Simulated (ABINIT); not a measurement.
The system is CSO.

```
S O C
1.0
     3.29399    1.90179    2.02352
    -3.29399    1.90179    2.02352
     0.00000   -3.80357    2.02352
S O C
1 1 1
Direct
  0.54100 0.54100 0.54100
  0.99149 0.99149 0.99149
  0.79770 0.79770 0.79770
```

The cell comes from a database or a generator and needn't be the stable form of this composition.

Base run:

```yaml
Program: ABINIT 10.8.3 (patched build)
Functional: LDA
Potentials_or_basis: JTH PAW LDA v2.0
Cutoff: 626 eV
k_mesh: 7 × 7 × 7
Occupations: fermi-dirac, width 0.05 eV
Spin: no spin polarisation
```

Its results: band gap on the k mesh 4.76 eV, indirect (least direct gap 4.90 eV); pressure -2.4 GPa; largest force 1.290 eV/Å.

Question: The run is repeated on the same cell with these changes: functional from LDA to PBEsol; potentials or basis from JTH PAW LDA v2.0 to PseudoDojo NC SR PBEsol v0.4.1 standard; cutoff from 626 eV to 1143 eV. What comes out?

Answer: Band gap on the k mesh 4.90 eV, indirect (least direct gap 5.03 eV); pressure -0.7 GPa; largest force 1.051 eV/Å.

Caveats: forces of over 1 eV/Å show positions far from the minimum, so gaps and moduli don't describe the material at rest; the atomic spheres overlap (some runs).

Wall times with 3 atoms in the input: LDA band structure, 34 s; PBEsol band structure, 1.8 min. They ran on 4 MPI ranks of AMD EPYC 7R43 (Zen 3). Launch command: `mpirun --bind-to none -np 4 abinit run.abi > log 2>&1`. Each time covers all that its run computed. The hosts were shared, so the times are rough.
